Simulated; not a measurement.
## GaIr: do energies and stresses tell the same story?

These are results of DFT r2SCAN, scalar-relativistic, plane waves, PAW, not measurements.

Cutoff 500 eV; k points 14×14×14 on the computed 2-atom cell (Γ-centred); Gaussian smearing, width 0.10 eV; no spin polarisation.

Relaxed cell: Pm-3m, a = 3.026 Å, b = 3.026 Å, c = 3.026 Å, α = 90.00°, β = 90.00°, γ = 90.00°, 2 atoms in the primitive cell. Whether it is the stable form of this composition wasn't checked.

Energies at zero smearing and pressures from the stress tensor, at volumes with shape and atoms relaxed:
| V (Å³/atom) | E − E(first) (meV/atom) | P (GPa) |
| --- | --- | --- |
| 12.193 | 0.00 | 42.65 |
| 12.609 | -92.42 | 29.00 |
| 13.025 | -152.36 | 17.57 |
| 13.440 | -185.16 | 8.01 |
| 13.856 | -195.28 | 0.02 |
| 14.272 | -186.39 | -6.69 |
| 14.687 | -161.53 | -12.31 |
| 15.242 | -107.92 | -18.39 |

Check P = −dE/dV between neighbouring volumes, and get the bulk modulus from the pressures alone.

With 1 eV/Å³ = 160.2 GPa:
```
middle V (Å³/atom)  −ΔE/ΔV (GPa) mean P (GPa)
            12.401        35.622        35.823
            12.817        23.102        23.283
            13.232        12.644        12.792
            13.648         3.899         4.014
            14.064        -3.426        -3.336
            14.480        -9.582        -9.499
            14.964       -15.498       -15.351
```

The two differ by 0.20 GPa at most. The mean of two end pressures misses the average over a step by about ΔV² P″/12, up to 0.20 GPa here; with that taken off 0.02 GPa remains. Around V = 13.856 Å³/atom, the two neighbours give B = −V ΔP/ΔV = 13.856 × 14.70 / 0.831 = 245.0 GPa, against B0 = 243.8 GPa from the Birch–Murnaghan fit of the energies.

Spin–orbit coupling is left out, which can shift energies with elements as heavy as these.

Wall time of the runs with 2 atoms in the input, where recorded: r2SCAN single point (8 runs), 7.4 to 31 s each; r2SCAN cell relaxation, 44 s. They ran on one thread of Arm Neoverse V2. Launch command: `dft run input.yaml --threads 1 --pin off --max-ram 2560MiB --backend cpu --events-out ev --progress --plain --runs-dir out`. The times give a sense of scale, and aren't a controlled comparison. The hosts were shared, and the program was a development build.
